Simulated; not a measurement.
**What spin–orbit coupling does to the bands of TlBr**

```xyz
2
Lattice="0.0000 3.3420 3.3420 3.3420 0.0000 3.3420 3.3420 3.3420 0.0000" Properties=species:S:1:pos:R:3 pbc="T T T"
Tl    0.0000    0.0000    0.0000
Br    3.3420    3.3420    3.3420
```

Atoms are numbered in the order listed.

The cell is the one relaxed in the Materials Project (mp-568560), not relaxed further here; entries there can be hypothetical.

Methods: DFT, PBE, all-electron LAPW, scalar-relativistic; DFT, PBE, all-electron LAPW, Dirac equation with spin-orbit coupling.

Sampling and basis: a Γ-centred 6×6×6 k mesh, Fermi–Dirac smearing of 0.02 eV, basis error target 1 meV/atom, no spin polarisation.

Levels between -4 and 3 eV, each run counted from its own valence-band top. Scalar levels are listed once for both spins; with the coupling every spinor state is counted. Levels near the edges of the range can cross them.

(1) At Γ (0.000, 0.000, 0.000) the scalar-relativistic levels are -1.61 (×3). What are they with spin–orbit coupling?

(2) At X (0.500, 0.000, 0.500) the scalar-relativistic levels are -3.87, -2.95, -2.13 (×2). What are they with spin–orbit coupling?

(3) Without the coupling the gap is 2.17 eV, direct at L (0.5, 0.5, 0.5). And with it?

## Answers

(1) -2.01 (×2), -1.48 (×4).

(2) -3.86 (×2), -3.01 (×2), -2.36 (×2), -2.00 (×2).

(3) 1.92 eV, direct at L (0.5, 0.5, 0.5).

Of two timed runs behind this (inputs of 2 atoms), the shorter took 8.4 s of wall time and the longer 66 s, on one thread (processor not recorded). The program was a development build.
